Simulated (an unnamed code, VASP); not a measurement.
# One calculation of ZrB, two programs

Contents of INCAR:

```
ALGO = Fast
EDIFF = 1E-6
EDIFFG = -0.005
ENCUT = 600
GGA = PE
IBRION = 2
ISIF = 3
ISMEAR = 0
LASPH = True
LCHARG = False
LREAL = False
LWAVE = False
NELM = 100
NSW = 100
PREC = Accurate
SIGMA = 0.1
```

The input KPOINTS:

```
k-points
0
Gamma
  14 14 14
```

File POSCAR:

```
ZrB
1.0
    0.0000000000      2.4515843377      2.4515843377
    2.4515843377      0.0000000000      2.4515843377
    2.4515843377      2.4515843377      0.0000000000
Zr B
1 1
Direct
    0.0000000000      0.0000000000      0.0000000000
    0.5000000000      0.5000000000      0.5000000000
```

Input for the unnamed code:

```yaml
crystal:
  lattice:
    - [0.0, 2.451584338, 2.451584338]
    - [2.451584338, 0.0, 2.451584338]
    - [2.451584338, 2.451584338, 0.0]
  atoms:
    - { symbol: Zr, position: [0.0, 0.0, 0.0] }
    - { symbol: B, position: [0.5, 0.5, 0.5] }
basis:
  ecutwfc: 420
kpoints:
  mp_grid: { grid: [14, 14, 14] }
hamiltonian:
  xc: pbe
scf:
  occupations: { method: gaussian, width: 0.1 }
output:
  forces: true
  stress: true
  eigenvalues: true
relax:
  adjacent_minimum: "off"
  f_tol: 0.005
  max_steps: 80
  cell: { stress_tol: 0.05 }
```

Alike in both runs: task relaxation of cell and atoms; functional PBE; k mesh 14 × 14 × 14; occupations gaussian, width 0.1 eV; no spin polarisation.

|  | VASP | unnamed code |
| --- | --- | --- |
| version | VASP 6.6.1 | unnamed code |
| potentials or method | VASP PAW PBE potentials, release 64 (Zr_sv, B) | scalar-relativistic, plane waves, PAW |
| plane-wave cutoff (eV) | 600 | 420 |
| valence electrons in the cell | 15 | 15 |

|  | VASP | unnamed code | unnamed code less VASP |
| --- | --- | --- | --- |
| gap on the k mesh at the Fermi level, each at its own relaxed structure (eV) | none | none | - |
| relaxed volume (Å³/atom) | 14.76 | 14.74 | -0.012 |
| relaxed cell length with the largest relative difference (Å) | 3.469 | 3.468 | -0.0010 |

A gap of «none» marks a metal or a gap that the smearing closes.
